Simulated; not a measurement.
AlGaP2 (P-4m2), a sublattice moved along a line

Level of theory: DFT PBE, scalar-relativistic, plane waves, PAW. Cutoff 420 eV, Γ-centred 8×8×6 k-points, Gaussian smearing of 0.05 eV. No spin polarisation. Energies are free energies at this smearing, counted from the undisturbed cell; pressure is positive in compression.

Zero of the scan (relaxed at this level; it needn't be the usual structure):

```xyz
4
Lattice="3.8961 0.0000 0.0000 0.0000 3.8961 0.0000 0.0000 0.0000 5.5020" Properties=species:S:1:pos:R:3 pbc="T T T"
Al    1.9480    1.9480    2.7510
Ga    0.0000    0.0000    0.0000
P     0.0000    1.9480    1.3819
P     1.9480    0.0000    4.1201
```

Every P atom is moved by x along the Cartesian unit vector (-0.502, -0.502, 0.705); the cell and all other atoms stay fixed.

```
  x (Å)  ΔE (meV/cell)
-0.2000          383.1
-0.1000           95.2
 0.0000            0.0
 0.0250            5.9
 0.0500           23.8
 0.0750           53.5
 0.1250          148.9
 0.1500          214.7
 0.1750          292.7
```

Q: Predict the gap on the mesh (eV) at each point.

A:
```csv
x (Å),gap on the mesh (eV)
-0.2000,0.92
-0.1000,1.28
0.0000,1.67
0.0250,1.58
0.0500,1.48
0.0750,1.38
0.1250,1.19
0.1500,1.09
0.1750,1.00
```

Cost: 9 runs of about 5 core-minutes in all, on Arm Neoverse V2 (shared hosts).